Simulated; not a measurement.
## Relaxing erbium (hcp)

Method: DFT, PBEsol, plane waves (420 eV) with PAW, scalar-relativistic. (PAW data from PBE, frozen cores regenerated.)

k-point mesh 10×10×6, Fermi-Dirac smearing 0.05 eV, starting moments 3.00 ×2 μB. Cell and atoms relax.

Starting structure:

```
Er
1.0
     3.55880    0.00000    0.00000
    -1.77940    3.08201    0.00000
     0.00000    0.00000    5.58740
Er
2
Direct
  0.33333 0.66667 0.25000
  0.66667 0.33333 0.75000
```

The pressure at the start is 0.7 GPa. By how much does the volume change?

From 30.64 to 31.49 Å³ per atom, 2.8 %. The final cell has a = 3.574 Å, c = 5.695 Å (c/a = 1.594).

How much energy does the relaxation gain?

2.5 meV per atom.

Which magnetic state does it end in?

ferromagnetic, net 2.42 μB per atom; moments 2.43 ×2 μB.

Open f shells have many self-consistent states, so the state found may not be the lowest.

Time and hardware: the PBEsol relaxation behind this (2 atoms in its input) needed 59 s of wall time on 4 threads (processor not recorded). The program was a development build.
